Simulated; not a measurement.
**LiNbO3 at a changed volume: Quadrupolar parameters**

The cell is a structure deposited in the COD, relaxed with PBE at fixed cell and then changed (volume scaled by 0.94, ions relaxed).

Space group R-3:H (No. 148); a = 5.1056, c = 14.0629 Å, γ = 120.00°.

| site | Wyckoff | site symmetry | x | y | z |
| --- | --- | --- | --- | --- | --- |
| Li | 6c | 3. | 0.0000 | 0.0000 | 0.6447 |
| Nb | 6c | 3. | 0.0000 | 0.0000 | 0.8574 |
| O | 18f | 1 | 0.3527 | 0.9805 | 0.4208 |

One atom of each set is listed; the run and its k-mesh use a cell of 10 atoms with edges of 5.54, 5.54, 5.54 Å.

Level of theory: DFT, PBE, plane waves and PAW, scalar-relativistic, 420 eV cutoff, Γ-centred 7×7×7 k-points, Fermi–Dirac smearing 0.02 eV.

Conventions: |V_zz| ≥ |V_yy| ≥ |V_xx|, η = (V_xx − V_yy)/V_zz, C_Q = eQV_zz/h.

⁷Li: I = 3/2, Q = -40.10 mb; 93Nb: I = 9/2, Q = -320.0 mb; ¹⁷O: I = 5/2, Q = -25.58 mb. Q values from Pyykkö, Mol. Phys. 116, 1328 (2018).

```tsv
site	atoms	first shell	V_zz (10²¹ V/m²)	η	C_Q (MHz)
Li	2	6 O at 2.07–2.19 Å	0.046	0.00	-0.044
Nb	2	6 O at 1.88–2.13 Å	7.95	0.00	-61.5
O	6	2 Nb at 1.88–2.13 Å, 2 Li at 2.07–2.19 Å	2.23	0.66	-1.38
```

An axis of threefold or higher order runs through Li and Nb, so V_zz lies along it and η is zero.

Without spin–orbit coupling (the program notes it for Nb) the gradients can shift by some per cent, and by up to a factor of two, as the program warns. At this changed cell the PBE pressure is 9 GPa.

The run behind this (10 atoms in its input) took 10 s (wall time) on 4 threads of Intel Xeon Platinum 8488C (Sapphire Rapids), with a peak memory of 0.64 GiB. The command was `dft run input.yaml --threads 4 --pin off --max-ram 8192MiB --backend cpu --events-out ev --progress --plain --runs-dir out`. The host was shared, so the time is rough. The program was a development build.
